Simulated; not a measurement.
**Ru: energy over the lattice constants a and c, part 1 of 2**

A grid of calculations on Ru (P6_3/mmc, No. 194; 2 atoms in the cell), to see where the energy is lowest and how it rises around there.

Program: an electronic-structure code. Level of theory: DFT PBE, scalar-relativistic, plane waves, PAW. These are calculated values, not measurements.

16 further runs of the same task are left out: 16 set aside as unsound or not needed.

**The experiment to reproduce.**

“A solution for 4-propylguaiacol hydrodeoxygenation without ring saturation”, 2024, pmc:11283461 quotes, for a bulk crystal of Ru: lattice constant a 2.706 Å.

From a printed reference work, data compilation, for a bulk crystal of Ru at 293.15 K: lattice constant c 4.28168 Å.

How close the calculation comes is told below.

### Step 1. The system as given

It takes space group P6_3/mmc (No. 194, hexagonal). The conventional cell has a = 2.706 Å, b = 2.706 Å, c = 4.282 Å, α = 90.00°, β = 90.00°, γ = 120.00°. Around Ru (site symmetry -6m2) lie 12 Ru at 2.65 to 2.71 Å.

Coordinates:

```cif
data_structure
_symmetry_space_group_name_H-M 'P 1'
_symmetry_Int_Tables_number 1
_cell_length_a 2.7058
_cell_length_b 2.7058
_cell_length_c 4.2819
_cell_angle_alpha 90.000
_cell_angle_beta 90.000
_cell_angle_gamma 120.000
_cell_volume 27.15
loop_
_atom_site_label
_atom_site_type_symbol
_atom_site_fract_x
_atom_site_fract_y
_atom_site_fract_z
_atom_site_occupancy
Ru1 Ru 0.33333 0.66667 0.25000 1
Ru2 Ru 0.66667 0.33333 0.75000 1
```

Source of the structure: the Crystallography Open Database.

### Step 2. Probe: one point at the start

Contents of input.yaml:

```yaml
crystal:
  lattice:
    - [2.7057993342, 0.0, 0.0]
    - [-1.3528996671, 2.343290961, 0.0]
    - [0.0, 0.0, 4.2819]
  atoms:
    - { symbol: Ru, position: [0.3333333333, 0.6666666667, 0.25] }
    - { symbol: Ru, position: [0.6666666667, 0.3333333333, 0.75] }
basis:
  ecutwfc: 420
kpoints:
  mp_grid: { grid: [9, 9, 4] }
hamiltonian:
  xc: pbe
  pseudopotentials: { kind: paw, paw: { folder: soft_1 } }
scf:
  occupations: { method: gaussian, width: 0.1 }
output:
  forces: true
  stress: true
  eigenvalues: true
```

On the command line:

```
> dft run input.yaml --threads 1 --pin off --max-ram 2048MiB --backend cpu --events-out ev --progress --plain --runs-dir out
```

What it wrote (excerpt; [...] marks lines left out):

```text
Warning: RAYON_NUM_THREADS=1 ignored (pool sized by the plan → 1); use --threads N
[...]
Pseudopotentials: kind: paw
Pseudopotential: Ru, paw, valence charge 16, recommended cutoff 420 eV (normal), <dir>
Functional definition: PBE
[...]
Crystal: 2 atoms, lattice volume = 27.149 Å³
Basis set: ecut = 420 eV, 537 PW (Γ), exchange–correlation on 40×40×60 points (8 copies of the dense FFT grid, shifted against one another)
Bands: 20, of which v1, the nominal top of the filled ones, is band 16 counted from 1 (15 counted from 0)
Symmetry: 24 space group operations
Space group: P63/mmc (ITA 194), of the structure as read, at distance tolerance 3.0e-5 Å
k-points: 36 of 324
[...]
SCF converged after 6 iterations
Free energy (F): -11757.455541 eV
[...]
E sigma→0 (E₀):  -11757.449999 eV
Entropy (-TS):   -0.011085 eV (-5.542 meV/atom)
Fermi energy:    23.502434 eV
[...]
--- Forces (eV/Å), atoms counted from 1 ---
  atom   1  Ru    -0.00000000     0.00000000     0.00000000
  atom   2  Ru    -0.00000000    -0.00000000     0.00000000
[...]
--- Stress (GPa, compression-positive) ---
        5.475249      -0.000000       0.000000
        0.000000       5.475249       0.000000
        0.000000       0.000000       2.958484
  P = ⅓ Tr σ = 4.6363 GPa (46.363 kbar)
--- Band table (eV; the first three rows and the last of 36) ---
  k-point 0: bands = ["-49.8130", "-49.6075", "-20.3054", "-19.3573", "-19.3573", "-19.1868", "-19.1868", "-19.1585", "15.3391", "17.1199", "20.7314", "20.7314", "20.8992", "21.4137", "21.4137", "21.9321", "21.9321", "24.5079", "24.5079", "24.6129"]
[...]
```

Wall time 1.9 s (1 thread of Arm Neoverse N1, shared host); peak memory 0.26 GiB.

From the probe: pressure 4.6 GPa, largest force 0.00 eV/Å, gap on this mesh none (metal). The gap decides the next run's mesh: 18×18×10 points.

### Step 3. The relaxation

input.yaml: that of step 2 with these lines changed.

```diff
@@ -11,3 +11,3 @@
 kpoints:
-  mp_grid: { grid: [9, 9, 4] }
+  mp_grid: { grid: [18, 18, 10] }
 hamiltonian:
@@ -21 +21,10 @@
   eigenvalues: true
+  write_density: true
+  write_potential: true
+  elf: true
+  volumetric_format: npy
+relax:
+  adjacent_minimum: "off"
+  f_tol: 0.005
+  max_steps: 80
+  cell: { stress_tol: 0.05 }
```

On the command line:

```
> dft run input.yaml --threads 1 --pin off --max-ram 2048MiB --backend cpu --events-out ev --progress --plain --runs-dir out
```

What it wrote:

```text
Warning: RAYON_NUM_THREADS=1 ignored (pool sized by the plan → 1); use --threads N
Engine: dft, aarch64-unknown-linux-gnu
Pseudopotentials: kind: paw
Pseudopotential: Ru, paw, valence charge 16, recommended cutoff 420 eV (normal), <dir>
Functional definition: PBE
  parameter kappa = 0.804
  parameter beta = 0.06672455060314922
  exchange = pbe_x(kappa = kappa, mu = beta*pi^2/3)
  correlation = pbe_c(beta = beta)
Crystal: 2 atoms, lattice volume = 27.149 Å³
Basis set: ecut = 420 eV, 537 PW (Γ), exchange–correlation on 40×40×60 points (8 copies of the dense FFT grid, shifted against one another)
Bands: 20, of which v1, the nominal top of the filled ones, is band 16 counted from 1 (15 counted from 0)
Symmetry: 24 space group operations
Space group: P63/mmc (ITA 194), of the structure as read, at distance tolerance 3.0e-5 Å
k-points: 222 of 3240
Non-local potential: Ru, projectors of the file, l = 0: 3, l = 1: 2, l = 2: 2, l = 3: 1
PAW form: soft (Blöchl's): semilocal exchange-correlation on the pseudo side does not see the compensation charge
PAW one-centre angular grid: Ru, 590 points (default); XC on 64 Gauss nodes
Initial density: superposition of atomic densities (chi_scale 0.1, normalization cell)
Initial wavefunctions: pseudopotential atomic-orbital guess
Functional: x = pbe(κ = 0.804, μ = 0.2195149727645171), c = pbe(β = 0.06672455060314922)
SCF iter   1: F=—  HF=-11758.706394 eV  |F-HF|=—  |Δ(HF+E_count)|=         —  Δρ=1.22e-1  dr2=3.89e0  ethr=3.10e-3  ⟨swp⟩=5.0  Hψ=17328  notcnv=0
preconditioner: auto → none  [metal: Δε(μ)=0.006 eV  Ē_g=6.169 eV  σ=0.100 eV  W_gap=0.03  n_scr=8 (ndim 8)  ℏωp=28.5 eV  f_vac=0.000  D(μ)=1.86/eV (n_scr^D=22)  sad-step TF]
SCF iter   2: F=—  HF=-11757.809072 eV  |F-HF|=—  |Δ(HF+E_count)|=   8.97e-1  Δρ=6.63e-2  dr2=1.14e0  ethr=3.10e-3  ⟨swp⟩=2.5  Hψ=9130  notcnv=0  defer=49
SCF iter   3: F=—  HF=-11757.464027 eV  |F-HF|=—  |Δ(HF+E_count)|=   3.45e-1  Δρ=4.23e-3  dr2=2.24e-3  ethr=3.10e-3  ⟨swp⟩=2.0  Hψ=6972  notcnv=0  defer=49
SCF iter   4: F=—  HF=-11757.465339 eV  |F-HF|=—  |Δ(HF+E_count)|=   1.31e-3  Δρ=3.28e-4  dr2=6.19e-6  ethr=7.01e-6  ⟨swp⟩=2.6  Hψ=9931  notcnv=0  defer=47
SCF iter   5: F=—  HF=-11757.465330 eV  |F-HF|=—  |Δ(HF+E_count)|=   9.74e-6  Δρ=1.20e-4  dr2=2.69e-6  ethr=1.94e-8  ⟨swp⟩=2.0  Hψ=7982  notcnv=0  defer=47
SCF iter   6: F=-11757.465329 eV  HF=-11757.465329 eV  |F-HF|=4.06e-8  |Δ(HF+E_count)|=   8.55e-7  Δρ=2.06e-5  dr2=5.57e-8  ethr=3.13e-10  ⟨swp⟩=7.3  Hψ=30094  notcnv=0
the search or the solves at the SCF's close seem to have found levels that the self-consistency loop had missed (the run counts 1). By its estimate they hold under 1e-12 electrons; where the run keeps them, the occupations were computed again with them
SCF 1 converged in 6 iterations: F = -11757.465329 eV  dr2 = 5.57e-8
relax step   1: F+E_penalty+E_count = -11757.46532881 eV  Δ(F+E_penalty+E_count) = +0.000e0 eV  max|allowed force component| = 3.701e-17 eV/Å  Δτ_max = 0.0000 Å  P = +4.440 GPa  Ω = 27.149 Å³  (6 SCF iters, dr2 threshold 1.00e-7 eV, accepted)
Crystal: 2 atoms, lattice volume = 27.932 Å³
Initial density: handed on by an earlier stage of this run
Initial wavefunctions: those handed on with the density
iter 1 solved again at ethr=2.99e-6 eV; its pass at ethr=3.10e-3 eV (dr2=9.57e-4 eV) is discarded
SCF iter   1: F=—  HF=-11757.463766 eV  |F-HF|=—  |Δ(HF+E_count)|=         —  Δρ=2.25e-3  dr2=1.08e-3  ethr=2.99e-6  ⟨swp⟩=1.6  Hψ=22782  notcnv=0
preconditioner: auto → none  [metal: Δε(μ)=0.019 eV  Ē_g=5.621 eV  σ=0.100 eV  W_gap=0.10  n_scr=8 (ndim 8)  ℏωp=28.1 eV  f_vac=0.000  D(μ)=1.91/eV (n_scr^D=22)]
SCF iter   2: F=—  HF=-11757.463594 eV  |F-HF|=—  |Δ(HF+E_count)|=   1.72e-4  Δρ=9.57e-4  dr2=9.63e-5  ethr=2.99e-6  ⟨swp⟩=2.0  Hψ=6102  notcnv=0
SCF iter   3: F=—  HF=-11757.463586 eV  |F-HF|=—  |Δ(HF+E_count)|=   8.47e-6  Δρ=2.65e-4  dr2=8.88e-6  ethr=3.01e-7  ⟨swp⟩=1.0  Hψ=4440  notcnv=0
iter 4 did not close the SCF: its close was put off for the readings that it lacked (scf_convergence_deferred on its scf_iter line)
SCF iter   4: F=-11757.463588 eV  HF=-11757.463588 eV  |F-HF|=1.58e-8  |Δ(HF+E_count)|=   2.01e-6  Δρ=2.23e-5  dr2=2.51e-8  ethr=2.77e-8  ⟨swp⟩=2.5  Hψ=7503  notcnv=0
iter 5 did not close the SCF: its close was put off for the readings that it lacked (scf_convergence_deferred on its scf_iter line)
SCF iter   5: F=-11757.463588 eV  HF=-11757.463588 eV  |F-HF|=2.76e-10  |Δ(HF+E_count)|=   2.59e-8  Δρ=1.38e-6  dr2=4.46e-10  ethr=7.83e-11  ⟨swp⟩=2.0  Hψ=7552  notcnv=0
SCF iter   6: F=-11757.463588 eV  HF=-11757.463588 eV  |F-HF|=7.28e-12  |Δ(HF+E_count)|=  1.20e-10  Δρ=2.67e-7  dr2=9.93e-12  ethr=1.39e-12  ⟨swp⟩=4.1  Hψ=22049  notcnv=0
SCF 2 converged in 6 iterations: F = -11757.463588 eV  dr2 = 9.93e-12
relax step   2: F+E_penalty+E_count = -11757.46358803 eV  Δ(F+E_penalty+E_count) = +1.741e-3 eV  max|allowed force component| = 3.816e-17 eV/Å  Δτ_max = 0.0000 Å  P = -4.418 GPa  Ω = 27.932 Å³  energy of the carried Pulay correction = -1.158e-3 eV  (6 SCF iters, dr2 threshold 2.00e-7 eV, rejected (line search))
Crystal: 2 atoms, lattice volume = 27.536 Å³
iter 1 solved again at ethr=7.83e-7 eV; its pass at ethr=3.10e-3 eV (dr2=2.51e-4 eV) is discarded
SCF iter   1: F=—  HF=-11757.470001 eV  |F-HF|=—  |Δ(HF+E_count)|=         —  Δρ=1.15e-3  dr2=2.78e-4  ethr=7.83e-7  ⟨swp⟩=2.0  Hψ=22845  notcnv=0
preconditioner: auto → none  [metal: Δε(μ)=0.009 eV  Ē_g=5.733 eV  σ=0.100 eV  W_gap=0.05  n_scr=8 (ndim 8)  ℏωp=28.3 eV  f_vac=0.000  D(μ)=1.86/eV (n_scr^D=22)]
SCF iter   2: F=—  HF=-11757.469954 eV  |F-HF|=—  |Δ(HF+E_count)|=   4.72e-5  Δρ=4.86e-4  dr2=2.42e-5  ethr=7.83e-7  ⟨swp⟩=2.0  Hψ=6130  notcnv=0
SCF iter   3: F=—  HF=-11757.469934 eV  |F-HF|=—  |Δ(HF+E_count)|=   1.95e-5  Δρ=1.34e-4  dr2=2.33e-6  ethr=7.57e-8  ⟨swp⟩=1.0  Hψ=4512  notcnv=0
SCF iter   4: F=—  HF=-11757.469934 eV  |F-HF|=—  |Δ(HF+E_count)|=   2.13e-7  Δρ=1.17e-5  dr2=8.35e-9  ethr=7.28e-9  ⟨swp⟩=2.4  Hψ=7087  notcnv=0
SCF iter   5: F=—  HF=-11757.469934 eV  |F-HF|=—  |Δ(HF+E_count)|=   7.37e-9  Δρ=1.90e-6  dr2=4.36e-10  ethr=2.61e-11  ⟨swp⟩=2.0  Hψ=7710  notcnv=0
SCF iter   6: F=-11757.469934 eV  HF=-11757.469934 eV  |F-HF|=9.09e-12  |Δ(HF+E_count)|=  1.67e-10  Δρ=2.00e-7  dr2=6.34e-12  ethr=1.00e-12  ⟨swp⟩=4.0  Hψ=22904  notcnv=0
SCF 3 converged in 6 iterations: F = -11757.469934 eV  dr2 = 6.34e-12
relax step   3: F+E_penalty+E_count = -11757.46993396 eV  Δ(F+E_penalty+E_count) = -4.605e-3 eV  max|allowed force component| = 3.238e-17 eV/Å  Δτ_max = 0.0000 Å  P = -0.121 GPa  Ω = 27.536 Å³  energy of the carried Pulay correction = -5.759e-4 eV  (6 SCF iters, accepted)
Crystal: 2 atoms, lattice volume = 27.525 Å³
iter 1 solved again at ethr=6.15e-10 eV; its pass at ethr=3.10e-3 eV (dr2=1.97e-7 eV) is discarded
SCF iter   1: F=—  HF=-11757.469976 eV  |F-HF|=—  |Δ(HF+E_count)|=         —  Δρ=3.13e-5  dr2=2.04e-7  ethr=6.15e-10  ⟨swp⟩=2.1  Hψ=22357  notcnv=0
preconditioner: auto → none  [metal: Δε(μ)=0.003 eV  Ē_g=5.733 eV  σ=0.100 eV  W_gap=0.02  n_scr=8 (ndim 8)  ℏωp=28.3 eV  f_vac=0.000  D(μ)=1.86/eV (n_scr^D=22)]
iter 2 did not close the SCF: its close was put off for the readings that it lacked (scf_convergence_deferred on its scf_iter line)
SCF iter   2: F=-11757.469954 eV  HF=-11757.469954 eV  |F-HF|=1.72e-9  |Δ(HF+E_count)|=   2.22e-5  Δρ=1.34e-5  dr2=1.87e-8  ethr=6.15e-10  ⟨swp⟩=2.0  Hψ=6137  notcnv=0
iter 3 did not close the SCF: its close was put off for the readings that it lacked (scf_convergence_deferred on its scf_iter line)
SCF iter   3: F=-11757.469954 eV  HF=-11757.469954 eV  |F-HF|=0.00e0  |Δ(HF+E_count)|=   2.01e-9  Δρ=3.57e-6  dr2=1.71e-9  ethr=5.85e-11  ⟨swp⟩=1.5  Hψ=5527  notcnv=0
iter 4 did not close the SCF: its close was put off for the readings that it lacked (scf_convergence_deferred on its scf_iter line)
SCF iter   4: F=-11757.469954 eV  HF=-11757.469954 eV  |F-HF|=0.00e0  |Δ(HF+E_count)|=  2.87e-10  Δρ=3.26e-7  dr2=6.18e-12  ethr=5.35e-12  ⟨swp⟩=2.1  Hψ=6115  notcnv=0
iter 5 did not close the SCF: its close was put off for the readings that it lacked (scf_convergence_deferred on its scf_iter line)
SCF iter   5: F=-11757.469954 eV  HF=-11757.469954 eV  |F-HF|=0.00e0  |Δ(HF+E_count)|=  3.64e-12  Δρ=4.39e-8  dr2=2.70e-13  ethr=1.00e-12  ⟨swp⟩=1.0  Hψ=4440  notcnv=0
SCF iter   6: F=-11757.469954 eV  HF=-11757.469954 eV  |F-HF|=1.82e-12  |Δ(HF+E_count)|=  1.82e-12  Δρ=5.16e-9  dr2=2.60e-15  ethr=1.00e-12  ⟨swp⟩=3.2  Hψ=16975  notcnv=0
SCF 4 converged in 6 iterations: F = -11757.469954 eV  dr2 = 2.60e-15
relax step   4: F+E_penalty+E_count = -11757.46995404 eV  Δ(F+E_penalty+E_count) = -2.007e-5 eV  max|allowed force component| = 3.007e-17 eV/Å  Δτ_max = 0.0000 Å  P = -0.003 GPa  Ω = 27.525 Å³  energy of the carried Pulay correction = -5.603e-4 eV  (6 SCF iters, accepted)
Initial wavefunctions: pseudopotential atomic-orbital guess (no wavefunctions were taken with the density)
iter 1 solved again at ethr=1.92e-8 eV; its pass at ethr=3.10e-3 eV (dr2=6.14e-6 eV) is discarded
SCF iter   1: F=—  HF=-11757.470541 eV  |F-HF|=—  |Δ(HF+E_count)|=         —  Δρ=4.88e-5  dr2=3.24e-8  ethr=1.92e-8  ⟨swp⟩=3.2  Hψ=31004  notcnv=0
SCF iter   2: F=—  HF=-11757.470519 eV  |F-HF|=—  |Δ(HF+E_count)|=   2.20e-5  Δρ=2.42e-5  dr2=5.30e-9  ethr=1.01e-10  ⟨swp⟩=2.4  Hψ=7767  notcnv=0
SCF iter   3: F=—  HF=-11757.470519 eV  |F-HF|=—  |Δ(HF+E_count)|=   2.43e-7  Δρ=5.43e-6  dr2=4.88e-10  ethr=1.65e-11  ⟨swp⟩=2.0  Hψ=6019  notcnv=0
iter 4 did not close the SCF: its close was put off for the readings that it lacked (scf_convergence_deferred on its scf_iter line)
SCF iter   4: F=-11757.470519 eV  HF=-11757.470519 eV  |F-HF|=7.28e-12  |Δ(HF+E_count)|=   1.25e-8  Δρ=2.77e-7  dr2=8.93e-12  ethr=1.52e-12  ⟨swp⟩=2.9  Hψ=7784  notcnv=0
iter 5 did not close the SCF: its close was put off for the readings that it lacked (scf_convergence_deferred on its scf_iter line)
SCF iter   5: F=-11757.470519 eV  HF=-11757.470519 eV  |F-HF|=0.00e0  |Δ(HF+E_count)|=  7.28e-12  Δρ=2.86e-8  dr2=7.29e-14  ethr=1.00e-12  ⟨swp⟩=1.0  Hψ=4440  notcnv=0
iter 6 did not close the SCF: its close was put off for the readings that it lacked (scf_convergence_deferred on its scf_iter line)
SCF iter   6: F=-11757.470519 eV  HF=-11757.470519 eV  |F-HF|=0.00e0  |Δ(HF+E_count)|=  3.64e-12  Δρ=6.54e-9  dr2=4.67e-15  ethr=1.00e-12  ⟨swp⟩=1.0  Hψ=4440  notcnv=0
iter 7 did not close the SCF: its close was put off for the readings that it lacked (scf_convergence_deferred on its scf_iter line)
SCF iter   7: F=-11757.470519 eV  HF=-11757.470519 eV  |F-HF|=3.64e-12  |Δ(HF+E_count)|=    0.00e0  Δρ=2.53e-9  dr2=4.85e-16  ethr=1.00e-12  ⟨swp⟩=1.0  Hψ=4440  notcnv=0
SCF iter   8: F=-11757.470519 eV  HF=-11757.470519 eV  |F-HF|=1.82e-12  |Δ(HF+E_count)|=  1.82e-12  Δρ=3.36e-10  dr2=2.12e-17  ethr=1.00e-12  ⟨swp⟩=1.9  Hψ=11413  notcnv=0
SCF 5 converged in 8 iterations: F = -11757.470519 eV  dr2 = 2.12e-17
relax step   5: F+E_penalty+E_count = -11757.47051941 eV  Δ(F+E_penalty+E_count) = -5.654e-4 eV  max|allowed force component| = 4.048e-17 eV/Å  Δτ_max = 0.0000 Å  P = +0.011 GPa  Ω = 27.525 Å³  stress off target by 1.19e-2 GPa  SCF on the basis re-selected at this cell (its energy is not comparable with the rows above)  (8 SCF iters)
basis re-selected at this cell: Δ(F+E_penalty+E_count) = -5.654e-4 eV, ΔP = +0.014 GPa vs the last step (what re-selecting the basis moved, of the pressure what is left beyond the Pulay correction that the steps carried, after the strain that the cell walked since its last selection, with what the two solves' SCF thresholds leave and, on support functions, any second-order correction that the steps lacked; it is no measure of the basis error at this ecutwfc). This SCF's stress stands 1.19e-2 GPa from its target on what of the cell is left free (relax.cell.stress_tol is 5.00e-2 GPa) and its largest allowed force component is 4.05e-17 eV/Å (relax.f_tol is 5.00e-3 eV/Å): within both
SCF converged after 8 iterations
Free energy (F): -11757.470519 eV
Harris-Foulkes:  -11757.470519 eV  (|F-HF|=1.82e-12)
Internal energy: -11757.461205 eV  (E = F + TS)
E sigma→0 (E₀):  -11757.465862 eV
Entropy (-TS):   -0.009315 eV (-4.657 meV/atom)
Fermi energy:    22.930956 eV
--- Per-component energies (eV) ---
  E_band       = -123.528889
  E_kinetic    = 919.588195
  E_local      = -2568.092825  (includes V_loc(G=0)·N_el)
  E_nonlocal   = 824.891223
  E_hartree    = 850.894731
  E_xc         = -339.892997
  E_vxc        = -429.822202  (∫ρ·V_xc dr)
  E_paw        = -7002.886436  (= ΣΔE_a)
  E_vpaw       = -571.883999  (= ΣTr[D̂ρ^β])
  E_aug_tail   = 0.001256  (compensation charges beyond the density's cutoff)
  E_ewald      = -4441.964351
  E_smearing   = -0.009315  (= −TS)
  E_closure    = -0.000000  (closes the sum)
  Σ components = -11757.470519   (vs F -11757.470519, Δ=0.00e0)
--- Forces (eV/Å), atoms counted from 1 ---
  atom   1  Ru     0.00000000     0.00000000     0.00000000
  atom   2  Ru     0.00000000    -0.00000000     0.00000000
  max |Σ_I F_I| component: 1.39e-17 eV/Å
--- Stress (GPa, compression-positive) ---
        0.011923       0.000000       0.000000
        0.000000       0.011923       0.000000
        0.000000       0.000000       0.010512
  P = ⅓ Tr σ = 0.0115 GPa (0.115 kbar)
--- Band table (eV; the first three rows and the last of 222) ---
  k-point 0: bands = ["-50.1708", "-49.9755", "-20.6338", "-19.7387", "-19.7387", "-19.5738", "-19.5738", "-19.5329", "15.0289", "16.8389", "20.3917", "20.3917", "20.5799", "21.0626", "21.0626", "21.5614", "21.5614", "24.0981", "24.0981", "24.2286"]
  k-point 1: bands = ["-50.1661", "-49.9803", "-20.6080", "-19.7347", "-19.7347", "-19.5779", "-19.5779", "-19.5611", "15.1401", "16.8754", "20.3223", "20.3223", "20.5245", "20.9965", "20.9965", "21.7176", "21.7176", "23.8505", "24.1049", "24.1049"]
  k-point 2: bands = ["-50.1524", "-49.9944", "-20.5329", "-19.7230", "-19.7230", "-19.6427", "-19.5897", "-19.5897", "15.4611", "16.9730", "20.2010", "20.2010", "20.3766", "20.8243", "20.8243", "22.0906", "22.0906", "22.9358", "24.0960", "24.0960"]
  k-point 221: bands = ["-49.9614", "-49.9614", "-20.4012", "-20.4012", "-20.1470", "-20.1470", "-19.7217", "-19.7217", "18.3286", "18.3286", "18.9008", "18.9008", "20.2668", "20.2668", "21.7800", "21.7800", "24.1378", "24.1378", "31.2494", "31.2494"]
--- Relaxed structure (4 steps of the walk, 3 accepted, 1 SCFs on fresh bases) ---
  F+E_penalty+E_count = -11757.47051941 eV   max|allowed force component| = 4.048e-17 eV/Å   (the final SCF, on the basis selected at the relaxed cell)
  cell:  # Å, volume = 27.5255 Å³
    - [2.719797738509314, 0.0, 0.0]
    - [-1.359898869254657, 2.355413934704532, 0.0]
    - [0.0, 0.0, 4.296659784961219]
  atoms:
    - { symbol: Ru, position: [0.3333333333333333, 0.6666666666666666, 0.25] }
    - { symbol: Ru, position: [0.6666666666666666, 0.3333333333333333, 0.7499999999999999] }
```

Wall time 57 s (1 thread of Arm Neoverse N1, shared host); peak memory 0.38 GiB.

Step by step:

| step | energy from step 1 (eV/cell) | largest force component (eV/Å) | pressure (GPa) | volume (Å³) |
| --- | --- | --- | --- | --- |
| 1 | 0.0000 | 0.0000 | 4.44 | 27.15 |
| 2 | 0.0017 | 0.0000 | -4.42 | 27.93 |
| 3 | -0.0046 | 0.0000 | -0.12 | 27.54 |
| 4 | -0.0046 | 0.0000 | 0.00 | 27.53 |
| 5 | -0.0052 | 0.0000 | 0.01 | 27.53 |

Step 1 is the start. Step 5 repeats the geometry before it on a plane-wave basis chosen anew for that cell, so its energy need not be comparable with the rows above. Step 2 was tried and not accepted.

|  | before | after | change |
| --- | --- | --- | --- |
| a (Å) | 2.706 | 2.720 | +0.5 % |
| b (Å) | 2.706 | 2.720 | +0.5 % |
| c (Å) | 4.282 | 4.297 | +0.3 % |
| volume (Å³/atom) | 13.57 | 13.76 | +1.4 % |
| shortest distance (Å) | 2.650 | 2.661 | +0.4 % |
| space group (0.01 Å) | P6_3/mmc | P6_3/mmc | same |

Forces and stress were held to the start's 24 operations: a distortion of lower symmetry was not tested.

Density in a lattice plane of the grid's cell (edges 2.72 and 4.30 Å, at 0.333 of the third edge), which holds Ru.

Ten even steps from '0' (0.29 e/Å³) to '9' (11.44 e/Å³):
```
0000000000000000
0000000012232110
0000000135665321
0000001257887531
0000001358998642
0000001257887531
0000000135665321
0000000012232110
0000000000000000
0000000000000000
0000000000000000
0000000000000000
0000000000000000
0011100000000000
0111100000000000
0011100000000000
0000000000000000
0000000000000000
0000000000000000
0000000000000000
```
Columns run along the first of these edges and rows up along the second, over one cell in 16 and 20 even steps from the bottom left corner. Atoms in the plane (fractional): Ru at (0.67, 0.75).

ELF in the same plane.

Values, 12 rows by 8 columns:
```
0.24 0.29 0.27 0.26 0.40 0.48 0.46 0.35
0.29 0.28 0.26 0.37 0.58 0.59 0.60 0.53
0.34 0.28 0.27 0.44 0.61 0.51 0.55 0.58
0.29 0.28 0.26 0.37 0.58 0.59 0.60 0.53
0.24 0.29 0.27 0.26 0.40 0.48 0.46 0.35
0.29 0.26 0.27 0.29 0.25 0.23 0.23 0.27
0.24 0.23 0.23 0.26 0.31 0.31 0.31 0.29
0.29 0.36 0.35 0.28 0.26 0.31 0.30 0.25
0.34 0.44 0.42 0.31 0.24 0.28 0.27 0.24
0.29 0.36 0.35 0.28 0.26 0.31 0.30 0.25
0.24 0.23 0.23 0.26 0.31 0.31 0.31 0.29
0.29 0.26 0.27 0.29 0.25 0.23 0.23 0.27
```
Columns run along the first of these edges and rows up along the second, over one cell in 8 and 12 even steps from the bottom left corner. Atoms in the plane (fractional): Ru at (0.67, 0.75).

Both are smooth fields of the valence electrons: close to the nuclei they are not physical.

(Continued in part 2 of 2.)
